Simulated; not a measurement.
## NiCl₂ (R-3m): the volume from the results

The reference geometry is a structure as deposited in COD (the entry's cell lengths or inner coordinates differ somewhat from later room-temperature determinations); nothing is relaxed.

Functional, mesh and filling: PBE, 11×11×11 k mesh, Fermi–Dirac smearing of 0.08 eV. PAW means the program on its default frozen-core files. Site moments are integrated in spheres about the atoms.

The run was typed so:

```yaml
crystal:
  lattice:
    - [1.7715, 1.0227760019, 5.7783333333]
    - [-1.7715, 1.0227760019, 5.7783333333]
    - [0.0, -2.0455520037, 5.7783333333]
  atoms:
    - { symbol: Ni, position: [0.0, 0.0, 0.0], spin: 1.5 }
    - { symbol: Cl, position: [0.25, 0.25, 0.25] }
    - { symbol: Cl, position: [0.75, 0.75, 0.75] }
magnetization:
  spin_polarized: true
kpoints:
  mp_grid: { grid: [11, 11, 11] }
scf:
  occupations: { method: fermi_dirac, width: 0.08 }
  lower_state_search: "off"
hamiltonian:
  xc: pbe
  pseudopotentials: { kind: paw }
output:
  forces: true
  stress: true
  eigenvalues: true
  populations: true
```

Command: `dft run input.yaml --threads 2 --pin off --max-ram 6144MiB --backend cpu --events-out ev --progress --plain --runs-dir out`

The cell is scaled evenly, and every run starts from the same moments. Some of the runs:

```tsv
V/V₀	cell moment (μB)	largest site moment (μB)	F − F(V₀) (meV/atom)
0.66	1.96	1.32	486
1.04	2.00	1.52	29
1.25	2.00	1.54	254
```

Question: Another run of the series gave cell moment (μB) = 2.00, largest site moment (μB) = 1.47, F − F(V₀) (meV/atom) = -17. At which V/V₀ was it made?
A. 0.86
B. 0.96
C. 0.74
D. 0.92
E. 0.8
F. 1.1

Answer: A. V/V₀ = 0.86.

Question: Another run of the series gave cell moment (μB) = 2.00, largest site moment (μB) = 1.40, F − F(V₀) (meV/atom) = 164. At which V/V₀ was it made?
A. 0.8
B. 0.92
C. 0.96
D. 1.1
E. 0.74
F. 0.86

Answer: E. V/V₀ = 0.74.

The whole series:

| V/V₀ | cell moment (μB) | largest site moment (μB) | F − F(V₀) (meV/atom) |
| --- | --- | --- | --- |
| 0.66 | 1.96 | 1.32 | 486 |
| 0.74 | 2.00 | 1.40 | 164 |
| 0.8 | 2.00 | 1.44 | 40 |
| 0.86 | 2.00 | 1.47 | -17 |
| 0.92 | 2.00 | 1.49 | -30 |
| 0.96 | 2.00 | 1.50 | -20 |
| 1 | 2.00 | 1.51 | 0 |
| 1.04 | 2.00 | 1.52 | 29 |
| 1.1 | 2.00 | 1.53 | 83 |
| 1.25 | 2.00 | 1.54 | 254 |

Under strong compression frozen cores are worth checking against an all-electron run. The runs typed with the search for lower states off end where their start leads. These are results for the start and cell typed. The real compound can order otherwise, in a larger cell, or not at all, since semilocal functionals at zero temperature often overstate magnetism.

Time and hardware: 10 timed runs behind this (inputs of 3 atoms) took 11 to 27 s of wall time each (median 15 s), on 2 threads of Intel Xeon Platinum 8488C (Sapphire Rapids). The hosts were shared with other jobs. The program was a development build.
